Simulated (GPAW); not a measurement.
The system is Cu3Ge.

```
Ge Cu
1.0
     2.72837    0.00000    0.00000
    -1.36419    2.36284    0.00000
     0.00000    0.00000    8.26948
Ge Cu
1 3
Direct
  0.00000 0.00000 0.00000
  0.66667 0.33333 0.25769
  0.66667 0.33333 0.74231
  0.00000 0.00000 0.50000
```

The cell comes from a database or a generator and needn't be the stable form of this composition.

* Program: GPAW 26.7.0
* Task: relaxation of cell and atoms
* Functional: PBEsol
* Dispersion: D3
* Potentials or basis: PAW data sets generated in the run's folder for this functional
* Cutoff: 600 eV
* Basis: pw
* k mesh: 7 × 7 × 2
* Occupations: fermi-dirac, width 0.05 eV
* Spin: no spin polarisation

At the start: pressure -9.2 GPa; volume 13.33 Å³/atom.

**Question.** How do energy, volume and symmetry change on relaxing?

**Answer.** Over 10 steps the energy falls by 31.9 meV/atom and the volume is 12.38 Å³/atom (-7.1 %); space group P-6m2 (No. 187, to 0.05 Å).

Step by step:
| step | energy change (eV) | largest force (eV/Å) | pressure (GPa) | volume (Å³) |
| --- | --- | --- | --- | --- |
| 1 | 0.0000 | 0.0504 | -9.23 | 53.31 |
| 2 | -0.0245 | 0.0561 | -8.39 | 52.87 |
| 3 | -0.1199 | 0.0897 | 1.52 | 48.97 |
| 4 | -0.1226 | 0.0773 | 0.04 | 49.45 |
| 5 | -0.1229 | 0.0684 | 0.08 | 49.43 |
| 6 | -0.1254 | 0.0384 | 0.14 | 49.42 |
| 7 | -0.1256 | 0.0395 | 0.07 | 49.45 |
| 8 | -0.1270 | 0.0296 | -0.22 | 49.57 |
| 9 | -0.1274 | 0.0142 | -0.18 | 49.57 |
| 10 | -0.1276 | 0.0011 | -0.04 | 49.53 |

Final structure:
```
Ge Cu
1.0
     2.68367    0.00000    0.00000
    -1.34183    2.32413    0.00000
     0.00000    0.00000    7.94057
Ge Cu
1 3
Cartesian
  0.0000 0.0000 0.0000
  1.3418 0.7747 2.0266
  1.3418 0.7747 5.9140
  0.0000 0.0000 3.9703
```

Caveat: the k mesh is coarse (spacing up to 0.38 Å⁻¹), so the values aren't converged; with these Cu and Au data sets, volumes or pressures lay over 1.5 % or 2 GPa off other programs in two to four cells of ten; the real-space grid changes only in steps as the cell moves; pairwise dispersion overbinds metals, which lowers pressure and volume.

The PBEsol+D3 cell relaxation behind this (4 atoms in its input) needed 3.1 min (wall time) on one thread of Arm Neoverse V1. The host was shared with other jobs.
